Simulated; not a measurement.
# SnS2 (P-3m1): convergence test of the k-point mesh, by script

How fine a k-point mesh does SnS2 (P-3m1) need? The task is a convergence test of the k-point mesh, for SnS2 (P-3m1).

Computed with the Python package of the program. Level of theory: DFT PBE, plane waves, PAW.

### Step 1. Starting point

It takes space group P-3m1 (No. 164, trigonal). Conventional cell: a = 3.639 Å, b = 3.639 Å, c = 5.868 Å, α = 90.00°, β = 90.00°, γ = 120.00°. Sn (site symmetry -3m) has 6 S at 2.56 Å as nearest neighbours. Around S (site symmetry 3m) lie 3 Sn at 2.56 Å.

No structure file is read: the coordinates are typed or built in the script.

### Step 2. The code

File sns2_kconv.py:

```python
"""Convergence of SnS2 with the k-point mesh."""

import dft as az
from tabulate import tabulate

crystal = (
    az.Lattice.from_parameters(3.639, 3.639, 5.868, alpha=90.0, beta=90.0, gamma=120.0)
    .atom("Sn", [0.0, 0.0, 0.0])
    .atom("S", [1 / 3, 2 / 3, 0.25])
    .atom("S", [2 / 3, 1 / 3, 0.75])
)

base = (
    crystal.calculation()
    .functional("pbe")
    .occupations(az.OccupationsMethod.FIXED)
    .forces()  # eV per angstrom
    .stress()  # GPa
)

rows = []
for value in [(3, 3, 2), (6, 6, 4), (12, 12, 4), (12, 12, 6)]:
    report = base.kpoints(*value).run().report
    rows.append((value, report["free_energy_ev"] / len(report["lattice"]["sites"]), report["n_iterations"], sum(report["stress_gpa"][i][i] for i in range(3)) / 3, max(abs(f) for row in report["forces_ev_ang"] for f in row), report["n_kpoints"]))

print(tabulate(rows, headers=["mesh", "F/atom (eV)", "iterations", "P (GPa)", "max component (eV/A)", "k-points"], floatfmt=".4f", tablefmt="simple"))

# the last row is the reference
for row in rows[:-1]:
    shift = 1000 * (row[1] - rows[-1][1])
    print(f"{row[0]}: {shift:+.2f} meV/atom" + ("  (within 5 meV)" if abs(shift) < 5 else ""))
```

### Step 3. Launch

Launch:

```sh
$ python sns2_kconv.py
```

Output:

```text
DeckWarning: basis.ecutwfc = 420 eV, auto-derived from the records' recommended cutoffs: set by Sn (normal level)
mesh           F/atom (eV)    iterations    P (GPa)    max component (eV/A)    k-points
-----------  -------------  ------------  ---------  ----------------------  ----------
(3, 3, 2)       -2609.6943             6     5.4316                  0.1621           6
(6, 6, 4)       -2609.7979             7     4.3178                  0.2436          24
(12, 12, 4)     -2609.7999             7     4.2894                  0.2499          69
(12, 12, 6)     -2609.7999             7     4.2912                  0.2493         100
(3, 3, 2): +105.62 meV/atom
(6, 6, 4): +1.99 meV/atom  (within 5 meV)
(12, 12, 4): +0.01 meV/atom  (within 5 meV)
```

(Warnings from the package without file and line.)

Run time: 13 s. Hardware: 1 thread of Arm Neoverse V1, shared host; peak memory 0.44 GiB.

### Step 4. The runs side by side

From the records of these 4 runs:

| run | k mesh | energy from run 4 (meV/atom) | pressure (GPa) | gap on the mesh (eV) | SCF cycles | CPU time (s) |
| --- | --- | --- | --- | --- | --- | --- |
| 1 | [3, 3, 2] | 105.62 | 5.43 | 1.89 | 6 | 0.66 |
| 2 | [6, 6, 4] | 1.99 | 4.32 | 1.47 | 7 | 1.5 |
| 3 | [12, 12, 4] | 0.01 | 4.29 | 1.46 | 7 | 4.1 |
| 4 | [12, 12, 6] | 0.00 | 4.29 | 1.42 | 7 | 5.8 |

### Step 5. Summary of results

| quantity | value |
| --- | --- |
| runs compared | 4 |
| last run but one, from the last | +0.01 meV/atom |
| within 5 meV/atom of the last run from | [6, 6, 4] |

What this shows: From 6×6×4 on it stays within 5 meV an atom of the value at 12×12×6; the first row (3×3×2) is off by 105.6 meV and the last but one by 0.01 meV. The pressure moves from 5.43 to 4.29 GPa. Reading the output:
- Pressure is positive in compression.
- Shifts are counted from the finest mesh, which is itself no proven limit.
